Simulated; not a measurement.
# Iridium, fcc under LDA: testing the plane-wave cutoff

Aim: find which plane-wave cutoff is enough for energy and pressure. The geometry was relaxed under LDA beforehand and stays fixed; 9 values are run, from 150 to 800 eV. Wanted are the values from which on the energy stays within 10 and 1 meV/atom, and the pressure within 0.5 GPa, of the last run. Within the series other settings stay, but some runs also write fields, which adds to their time. Spin polarisation is left out.

Method: DFT LDA, plane waves with PAW, scalar-relativistic.

**1. The structure to begin with**

The structure is cubic, space group Fm-3m (No. 225). The conventional cell has a = 3.812 Å, b = 3.812 Å, c = 3.812 Å, α = 90.00°, β = 90.00°, γ = 90.00°. Around Ir (site symmetry m-3m) lie 12 Ir at 2.70 Å.

As a file:

```
CELL_PARAMETERS angstrom
0.00000 1.90609 1.90609
1.90609 0.00000 1.90609
1.90609 1.90609 0.00000
ATOMIC_POSITIONS crystal
Ir 0.00000 0.00000 0.00000
```

**2. A run at the usual settings, for scale**

Contents of input.yaml:

```yaml
crystal:
  lattice:
    - [0.0, 1.9060927672, 1.9060927672]
    - [1.9060927672, 0.0, 1.9060927672]
    - [1.9060927672, 1.9060927672, 0.0]
  atoms:
    - { symbol: Ir, position: [0.0, 0.0, 0.0] }
hamiltonian:
  xc: lda
  pseudopotentials:
    kind: paw
    paw:
      Ir: "pseudopotentials/Ir.paw"
basis:
  ecutwfc: 420
  fft_grid_basis: typed
kpoints:
  mp_grid: { grid: [23, 23, 23], shift: [0, 0, 0] }
magnetization:
  spin_polarized: false
scf:
  occupations: { method: fermi_dirac, width: 0.1 }
  lower_state_search: "off"
output:
  stress: true
  write_density: true
  write_potential: true
  elf: true
  volumetric_format: npy
```

Command:

```sh
> dft run input.yaml --threads 2 --pin off --max-ram 5120MiB --backend cpu --events-out ev --progress --plain --runs-dir out
```

**3. Run at 150 eV**

The run at 150 eV.

Edit input.yaml of step 2 so:

```diff
@@ -14,6 +14,6 @@
 basis:
-  ecutwfc: 420
+  ecutwfc: 150
   fft_grid_basis: typed
 kpoints:
-  mp_grid: { grid: [23, 23, 23], shift: [0, 0, 0] }
+  mp_grid: { grid: [14, 14, 14], shift: [0, 0, 0] }
 magnetization:
```

**4. Run at 200 eV**

The run at 200 eV.

Edit input.yaml of step 3 so:

```diff
@@ -14,3 +14,3 @@
 basis:
-  ecutwfc: 150
+  ecutwfc: 200
   fft_grid_basis: typed
@@ -25,5 +25 @@
   stress: true
-  write_density: true
-  write_potential: true
-  elf: true
-  volumetric_format: npy
```

**5. Run at 250 eV**

The run at 250 eV.

Edit input.yaml of step 4 so:

```diff
@@ -14,3 +14,3 @@
 basis:
-  ecutwfc: 200
+  ecutwfc: 250
   fft_grid_basis: typed
```

**6. Run at 300 eV**

The run at 300 eV.

Edit input.yaml of step 5 so:

```diff
@@ -14,3 +14,3 @@
 basis:
-  ecutwfc: 250
+  ecutwfc: 300
   fft_grid_basis: typed
```

**7. Run at 350 eV**

The run at 350 eV.

Edit input.yaml of step 6 so:

```diff
@@ -14,3 +14,3 @@
 basis:
-  ecutwfc: 300
+  ecutwfc: 350
   fft_grid_basis: typed
```

**8. Run at 420 eV**

The run at 420 eV.

Edit input.yaml of step 7 so:

```diff
@@ -14,3 +14,3 @@
 basis:
-  ecutwfc: 350
+  ecutwfc: 420
   fft_grid_basis: typed
```

**9. Run at 500 eV**

The run at 500 eV.

Edit input.yaml of step 8 so:

```diff
@@ -14,3 +14,3 @@
 basis:
-  ecutwfc: 420
+  ecutwfc: 500
   fft_grid_basis: typed
@@ -25 +25,5 @@
   stress: true
+  write_density: true
+  write_potential: true
+  elf: true
+  volumetric_format: npy
```

**10. Run at 600 eV**

The run at 600 eV.

Edit input.yaml of step 9 so:

```diff
@@ -14,3 +14,3 @@
 basis:
-  ecutwfc: 500
+  ecutwfc: 600
   fft_grid_basis: typed
```

**11. Run at 800 eV**

The run at 800 eV.

Edit input.yaml of step 10 so:

```diff
@@ -14,3 +14,3 @@
 basis:
-  ecutwfc: 600
+  ecutwfc: 800
   fft_grid_basis: typed
@@ -25,5 +25 @@
   stress: true
-  write_density: true
-  write_potential: true
-  elf: true
-  volumetric_format: npy
```

(Steps that only read results are left out.)

Before running it: what results should come out?

As calculated:

| quantity | value |
| --- | --- |
| E(σ → 0) stays within 10 meV/atom of 800 eV | from 420 eV on |
| E(σ → 0) stays within 1 meV/atom | from 500 eV on |
| pressure stays within 0.5 GPa | from 300 eV on |
| pressure at 800 eV | 0.01 GPa |
| CPU time, dearest over cheapest | 3.2 |
| run at the usual settings (mesh 23×23×23 against the series' 14×14×14, 420 eV) | -8.5 meV/atom from 800 eV, -0.19 GPa |

The far end, 150 eV, lies +43243 meV/atom and -109.3 GPa from the yardstick. The energy falls at each step up in cutoff, as the variational principle asks. 1 meV/atom is reached at 500 eV; energy differences often converge earlier, as errors cancel.

**Sources of the measured values.**

Iridium (fcc metal, Fm-3m): electronic spectra and dielectric response

Iridium is a face-centred cubic metal held together largely by a broad, partly filled 5d band that crosses the Fermi level, so its low-energy optical response joins free-carrier and interband parts. Reflectivity of a sputtered polycrystalline film on oxidised silicon at room temperature, analysed by Kramers–Kronig transformation and Drude–Lorentz fitting, gives a bound-charge dielectric constant at zero frequency of 48 ± 10 [3]. This excludes the Drude term and corresponds to the interband part of a calculated response. Because the crystal is cubic, the film gives the same optical information as a single crystal [3]. The interband absorption peaks include those at 1.0, 1.9, 3.1 and 4.2 eV; they are assigned to transitions from occupied to empty 5d bands with the help of a calculated density of states [3].

Valence-band photoemission on iridium powder places the d-band centre at −3.99 eV relative to the Fermi level [4]. The spectrum samples occupied states only, so a centre taken over the whole d band would lie higher.

The empty 5d states appear at the L₃ edge. The fitted white-line maximum of a powder at room temperature is at 11218.1 ± 0.1 eV [1], while the first derivative for a metal foil gives a threshold of 11215.8 eV [2]. The two mark different points of the edge and need not coincide.

For the metallic component of the 4f₇/₂ and 4f₅/₂ core levels, photoemission gives about 61.0 and 64.0 eV in an anodised Ir(Ni) film on glassy carbon [5], and 60.8 and 63.8 eV in a partly oxidised film grown by atomic layer deposition on NiO/Ni/ZrO₂/n-Si [6]. The spin-orbit splitting is 3.0 eV in both.

Sources

[1] "Spin-Orbit Coupling in Iridium-Based 5d Compounds Probed by X-ray Absorption Spectroscopy" (2012, arXiv:1205.6540)
[2] "Iridium Single Atoms to Nanoparticles: Nurturing the Local Synergy with Cobalt‐Oxide Supported Palladium Nanoparticles for Oxygen Reduction Reaction" (2024, doi:10.1002/advs.202404076)
[3] "Dielectric constants of Ir, Ru, Pt, and IrO2: Contributions from bound charges" (2006, arXiv:cond-mat/0607027)
[4] "Sub-10-nm-sized Au@AuxIr1−x metal-core/alloy-shell nanoparticles as highly durable catalysts for acidic water splitting" (2024, doi:10.1093/nsr/nwae056)
[5] "Oxygen Evolution Reaction at IrO2/Ir(Ni) Film Electrodes Prepared by Galvanic Replacement and Anodization: Effect of Precursor Ni Film Thickness" (2019, doi:10.3390/molecules24112095)
[6] "Atomically dispersed iridium catalysts on silicon photoanode for efficient photoelectrochemical water splitting" (2023, doi:10.1038/s41467-023-36335-0)
